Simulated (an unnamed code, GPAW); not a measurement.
## A script for LiNbO2 (GLLB-SC)

These are simulated results from GPAW 26.7.0, not measurements. The cell began as a database structure and was relaxed with r2SCAN in plane waves (unnamed code). It may be hypothetical. All runs are without spin polarisation.

The symmetry is P6_3/mmc (No. 194, hexagonal); conventional cell a = 2.903 Å, c = 10.435 Å, 9.52 Å³ an atom. Li is surrounded by 6 O at 2.11 Å; Nb is surrounded by 6 O at 2.14 Å and 6 Nb at 2.90 Å; O is surrounded by 3 Li at 2.11 Å and 3 Nb at 2.14 Å.

GLLB-SC is a model potential. Its fundamental gap is the Kohn-Sham gap plus a derivative discontinuity, which the script evaluates at the band edges among the listed k points. Its total energy isn't variational and serves nothing here.

Input script:

```python
import json
from ase import Atoms
from gpaw import GPAW, PW, FermiDirac

atoms = Atoms(['Li', 'Li', 'Nb', 'Nb', 'O', 'O', 'O', 'O'],
              cell=[[2.90323502, 0.0, 0.0], [-1.45161751, 2.51427528, 0.0], [0.0, 0.0, 10.43524693]],
              scaled_positions=[[0.0, 0.0, 0.0], [0.0, 0.0, 0.5], [0.333333333, 0.666666667, 0.75], [0.666666667, 0.333333333, 0.25], [0.333333333, 0.666666667, 0.123179736], [0.333333333, 0.666666667, 0.376820264], [0.666666667, 0.333333333, 0.623179736], [0.666666667, 0.333333333, 0.876820264]],
              pbc=True)
calc = GPAW(mode=PW(400), xc='GLLBSC', kpts={'size': (6, 6, 2), 'gamma': True},
            occupations=FermiDirac(0.02), maxiter=100, legacy_gpaw=True, txt='gpaw.txt')
atoms.calc = calc
res = {'energy': atoms.get_potential_energy(force_consistent=True)}
res['electrons'] = calc.get_number_of_electrons()
res['k'] = calc.get_ibz_k_points().tolist()
res['levels'] = [calc.get_eigenvalues(kpt=i).tolist() for i in range(len(res['k']))]
points = [[0.0, 0.0, 0.0], [0.5, 0.0, 0.0], [0.333333, 0.333333, 0.0], [0.0, 0.0, 0.5], [0.5, 0.0, 0.5], [0.333333, 0.333333, 0.5]]
bands = calc.fixed_density(kpts=points, symmetry='off', nbands=round(res['electrons']) // 2 + 6, convergence={'bands': -2}, txt='bands.txt')
res['points'] = [bands.get_eigenvalues(kpt=i).tolist() for i in range(len(points))]
homo, lumo = bands.get_homo_lumo()
potential = calc.hamiltonian.xc.response.calculate_discontinuity_potential(homo, lumo)
res['discontinuity'] = bands.hamiltonian.xc.response.calculate_discontinuity(potential)
json.dump(res, open('results.json', 'w'))
print('free energy (eV):', round(res['energy'], 5))
```

Command: `python run.py`.

The log gpaw.txt, trimmed of paths, versions and times, then the last line on the terminal. An iter line gives the energy in eV and the logarithms of the changes of orbitals (plane waves alone) and density (c: converged):

```
___ ___ ___ _ _ _
 |   |   |_  | | | |

 | | | | | . | | | |

 |__ |  _|___|_____|  26.7.0
 |___|_|

Input parameters:
  kpts: {gamma: True,
         size: (6, 6, 2)}
  maxiter: 100
  mode: {ecut: 400.0,
         name: pw}
  occupations: {fixmagmom: False,
                name: fermi-dirac,
                width: 0.02}
  xc: GLLBSC

System changes: positions, numbers, cell, pbc, initial_charges, initial_magmoms

Initialize ...

species:
  Li:
    name:    Lithium
    Z:       3.0
    valence: 1
    core:    2
    charge:  0.0  # [|e|]
    compensation charges:
      type: gauss
      rc: 0.33  # [Å]
      lmax: 2
    cutoffs:
      filter: 1.91  # [Å]
      core: 2.55  # [Å]
    projectors
    | kind |    occ | energy [eV] | rcut [Å] |

    |------|--------|-------------|----------|

    |   2s |  1.000 |      -4.279 |    1.058 |

    |   2p |  0.000 |      -2.495 |    1.058 |

    |    s |        |      22.932 |    1.058 |

    Using partial waves for Li as LCAO basis

  Nb:
    name:    Niobium
    Z:       41.0
    valence: 13
    core:    28
    charge:  0.0  # [|e|]
    compensation charges:
      type: gauss
      rc: 0.40  # [Å]
      lmax: 2
    cutoffs:
      filter: 2.35  # [Å]
      core: 1.51  # [Å]
    projectors
    | kind |    occ | energy [eV] | rcut [Å] |

    |------|--------|-------------|----------|

    |   4s |  2.000 |     -59.170 |    1.323 |

    |   5s |  1.000 |      -5.831 |    1.323 |

    |   4p |  6.000 |     -35.567 |    1.323 |

    |   5p |  0.000 |      -2.401 |    1.323 |

    |   4d |  4.000 |      -4.656 |    1.244 |

    |    d |        |      22.556 |    1.244 |

    Using partial waves for Nb as LCAO basis

  O:
    name:    Oxygen
    Z:       8.0
    valence: 6
    core:    2
    charge:  0.0  # [|e|]
    compensation charges:
      type: gauss
      rc: 0.21  # [Å]
      lmax: 2
    cutoffs:
      filter: 1.17  # [Å]
      core: 0.83  # [Å]
    projectors
    | kind |    occ | energy [eV] | rcut [Å] |

    |------|--------|-------------|----------|

    |   2s |  2.000 |     -28.986 |    0.688 |

    |   2p |  4.000 |     -13.358 |    0.598 |

    |    s |        |      -1.774 |    0.688 |

    |    p |        |      13.853 |    0.598 |

    |    d |        |       0.000 |    0.619 |

    Using partial waves for O as LCAO basis

Reference energy: -216232.233058  # eV

Spin-paired calculation

Convergence criteria:
 Maximum [total energy] change in last 3 cyles: 0.0005 eV / valence electron
 Maximum integral of absolute [dens]ity change: 0.0001 electrons / valence electron
 Maximum integral of absolute [eigenst]ate change: 4e-08 eV^2 / valence electron
 Maximum number of scf [iter]ations: 100
 (Square brackets indicate name in SCF output, whereas a 'c' in
 the SCF output indicates the quantity has converged.)

Symmetries present (total): 12

  ( 1  1  0)  ( 1  1  0)  ( 1  0  0)  ( 1  0  0)  ( 0  1  0)  ( 0  1  0)
  ( 0 -1  0)  (-1  0  0)  ( 0  1  0)  (-1 -1  0)  ( 1  0  0)  (-1 -1  0)
  ( 0  0  1)  ( 0  0 -1)  ( 0  0  1)  ( 0  0 -1)  ( 0  0 -1)  ( 0  0  1)

  ( 0 -1  0)  ( 0 -1  0)  (-1  0  0)  (-1  0  0)  (-1 -1  0)  (-1 -1  0)
  ( 1  1  0)  (-1  0  0)  ( 1  1  0)  ( 0 -1  0)  ( 1  0  0)  ( 0  1  0)
  ( 0  0 -1)  ( 0  0  1)  ( 0  0  1)  ( 0  0 -1)  ( 0  0  1)  ( 0  0 -1)

72 k-points: 6 x 6 x 2 Monkhorst-Pack grid + [1/12,1/12,1/4]
14 k-points in the irreducible part of the Brillouin zone
       k-points in crystal coordinates                weights
   0:     0.00000000    0.00000000    0.00000000          1/72
   1:     0.00000000    0.00000000    0.50000000          1/72
   2:     0.16666667    0.00000000    0.00000000          6/72
   3:     0.16666667    0.00000000    0.50000000          6/72
   4:     0.33333333   -0.16666667    0.00000000          6/72
   5:     0.33333333   -0.16666667    0.50000000          6/72
   6:     0.33333333    0.00000000    0.00000000          6/72
   7:     0.33333333    0.00000000    0.50000000          6/72
   8:     0.33333333    0.33333333    0.00000000          2/72
   9:     0.33333333    0.33333333    0.50000000          2/72
          ...
  13:     0.50000000    0.50000000    0.50000000          3/72

Wave functions: Plane wave expansion
  Cutoff energy: 400.000 eV
  Number of coefficients (min, max): 1370, 1415
  Pulay-stress correction: 0.000000 eV/Ang^3 (de/decut=0.000000)
  Using FFTW library
  ScaLapack parameters: grid=1x1, blocksize=None
  Wavefunction extrapolation:
    Improved wavefunction reuse through dual PAW basis

Occupation numbers: Fermi-Dirac:
  width: 0.0200  # eV

Eigensolver
   Davidson(niter=2)

Densities:
  Coarse grid: 14*14*49 grid
  Fine grid: 28*28*98 grid
  Total Charge: 0.000000

Density mixing:
  Method: separate
  Backend: msr1
  Linear mixing parameter: 0.05
  old densities: 10
  Width of damping distribution: 1.1
  Damping of long wavelength oscillations: 20

Hamiltonian:
  XC and Coulomb potentials evaluated on a 28*28*98 grid
  Using the GLLBSC Exchange-Correlation functional
  External potential:
    NoExternalPotential

XC parameters: GLLBSC functional being used consists of
  -----------------------------------------------------------------------
  | Weight | Module     | Description                                   |

  -----------------------------------------------------------------------
  |  1.000 | SCREENING  | GGA_X_PBE_SOL with 2 nearest neighbor stencil |

  |  1.000 | RESPONSE   | eps=0.0500 eV                                 |

  |  1.000 | XC         | GGA_C_PBE_SOL with 2 nearest neighbor stencil |

  -----------------------------------------------------------------------

Total number of cores used: 1

Number of atoms: 8
Number of atomic orbitals: 50
Number of bands in calculation: 36
Number of valence electrons: 52
Bands to converge: occupied

... initialized

Initializing position-dependent things.

Density initialized from atomic densities
Creating initial wave functions:
  36 bands from LCAO basis set
Positions:
   0 Li     0.000000    0.000000    0.000000    ( 0.0000,  0.0000,  0.0000)
   1 Li     0.000000    0.000000    5.217623    ( 0.0000,  0.0000,  0.0000)
   2 Nb    -0.000000    1.676184    7.826435    ( 0.0000,  0.0000,  0.0000)
   3 Nb     1.451618    0.838092    2.608812    ( 0.0000,  0.0000,  0.0000)
   4 O     -0.000000    1.676184    1.285411    ( 0.0000,  0.0000,  0.0000)
   5 O     -0.000000    1.676184    3.932213    ( 0.0000,  0.0000,  0.0000)
   6 O      1.451618    0.838092    6.503034    ( 0.0000,  0.0000,  0.0000)
   7 O      1.451618    0.838092    9.149836    ( 0.0000,  0.0000,  0.0000)

Unit cell:
           periodic     x           y           z      points  spacing
  1. axis:    yes    2.903235    0.000000    0.000000    14     0.1796
  2. axis:    yes   -1.451618    2.514275    0.000000    14     0.1796
  3. axis:    yes    0.000000    0.000000   10.435247    49     0.2130

  Lengths:   2.903235   2.903235  10.435247
  Angles:   90.000000  90.000000 120.000000

Effective grid spacing dv^(1/3) = 0.1994

iter:   1   -76.744190
iter:   2   -71.242659   -0.47  -0.90
iter:   3   -62.783799   -0.53  -0.95
iter:   4   -60.632785   -0.83  -1.30
iter:   5   -61.030402   -1.55  -1.52
iter:   6   -59.481047   -1.60  -1.67
iter:   7   -59.704321   -2.88  -2.15
iter:   8   -59.711919   -3.69  -2.49
iter:   9   -59.724774c  -4.07  -2.74
iter:  10   -59.737610c  -4.57  -3.17
iter:  11   -59.721571c  -5.11  -3.49
iter:  12   -59.730298c  -5.74  -3.69
iter:  13   -59.727039c  -6.35  -3.98
iter:  14   -59.727061c  -7.27  -4.47c
iter:  15   -59.727165c  -8.12c -4.96c

Converged after 15 iterations.

Energy contributions relative to reference atoms: (reference = -216232.233058)

Kinetic:        +60.141771
Potential:      -61.260835
External:        +0.000000
XC:             -57.405915
Entropy (-ST):   -0.000000
Local:           -1.202185
SIC:             +0.000000
--------------------------
Free energy:    -59.727165
Extrapolated:   -59.727165

GLLBSC response reference energy: 8.58658 eV (from HOMO)

Showing only first 2 kpts
 Kpt  Band  Eigenvalues  Occupancy
  0    24      8.21581    2.00000
  0    25      8.58649    2.00000
  0    26     10.38194    0.00000
  0    27     10.38226    0.00000

  1    24      8.44494    2.00000
  1    25      8.44500    2.00000
  1    26     10.42558    0.00000
  1    27     10.42559    0.00000

Fermi level: 9.82948

Gap: 1.795 eV
Transition (v -> c):
  (s=0, k=0, n=25, [0.00, 0.00, 0.00]) -> (s=0, k=0, n=26, [0.00, 0.00, 0.00])
No difference between direct/indirect transitions

free energy (eV): -59.72716
```

The gap in the log is over the mesh alone; results.json adds the listed points. GLLB-SC gives a gap of 2.36 eV (1.795 eV Kohn-Sham over the listed points plus 0.566 eV discontinuity). On the same cell, plane-wave PBE (unnamed code, 12×12×4 k points and the special points) gives a gap of 1.66 eV and r2SCAN a gap of 1.84 eV; on shared hosts these took about 7.3 and 17 core-seconds on the 8-atom cell. Semilocal gaps usually lie below measured ones.

Spin-orbit coupling is left out.
